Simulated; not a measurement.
What does this script print? It uses the DFT code, driven from Python.

Contents of `POSCAR`:
```text
KTbS2
1.0
   2.02615000    1.16979825    7.29500000
  -2.02615000    1.16979825    7.29500000
   0.00000000   -2.33959650    7.29500000
K Tb S
1 1 2
Direct
   0.00000000    0.00000000    0.00000000
   0.50000000    0.50000000    0.50000000
   0.23463000    0.23463000    0.23463000
   0.76537000    0.76537000    0.76537000
```

The script, `run_convert.py`:
```python
'''Chain to YAML and back, for KTbS2.'''

from pathlib import Path

import dft as az
from ase.io import read


def main() -> None:
    atoms = read('POSCAR', format='vasp')
    crystal = az.Crystal.from_ase(atoms).moments(Tb=6)

    model = (
        crystal.calculation()
        .functional('lda')
        .basis(10 * az.Ha)
        .kpoints(spacing=0.38)
        .occupations('tetrahedron')
        .spin('collinear')
        .scf(extra_bands=6, lower_state_search='light')
        .relax(force_tolerance=0.02)
    )
    Path('written.yaml').write_text(model.to_yaml())
    back = az.Calculation.from_yaml('written.yaml')
    print(back.to_python())
    print('same input:', back.to_yaml() == model.to_yaml())


if __name__ == '__main__':
    main()
```

```console
$ python run_convert.py
(
    az.Lattice.of(((2.02615, 1.16979825, 7.295), (-2.02615, 1.16979825, 7.295), (0.0, -2.3395965, 7.295)))
    .atom("K", (0.0, 0.0, 0.0))
    .atom("Tb", (0.49999999999999994, 0.49999999999999994, 0.49999999999999994))
    .atom("S", (0.23463000000000003, 0.23463000000000003, 0.23463))
    .atom("S", (0.76537, 0.76537, 0.76537))
    .moments({"Tb": 6.0})
    .calculation()
    .basis(cutoff=272.11386245988)
    .kpoints(spacing=0.38)
    .functional("lda")
    .spin("collinear")
    .scf(extra_bands=6, lower_state_search="light")
    .occupations(method="tetrahedron")
    .relax(force_tolerance=0.02)
)

same input: True
```

It writes `written.yaml`:
```yaml
crystal:
  lattice:
    - [2.02615, 1.16979825, 7.295]
    - [-2.02615, 1.16979825, 7.295]
    - [0.0, -2.3395965, 7.295]
  atoms:
    - { symbol: K, position: [0.0, 0.0, 0.0] }
    - { symbol: Tb, position: [0.49999999999999994, 0.49999999999999994, 0.49999999999999994] }
    - { symbol: S, position: [0.23463000000000003, 0.23463000000000003, 0.23463] }
    - { symbol: S, position: [0.76537, 0.76537, 0.76537] }
basis:
  ecutwfc: 272.11386245988
kpoints:
  mp_grid:
    kspacing: 0.38
hamiltonian:
  xc: lda
magnetization:
  spin_polarized: true
  per_species:
    Tb: 6.0
scf:
  n_extra_bands: 6
  lower_state_search: light
  occupations:
    method: tetrahedron
relax:
  f_tol: 0.02
```

The input is only written out: it wasn't run, and its settings aren't tested.

Cost: the run behind this (4 atoms in its input) took 0.9 s of wall time on one thread of Intel Xeon Platinum 8259CL (Skylake/Cascade Lake). The host was shared, so the time is rough. The program was a development build.
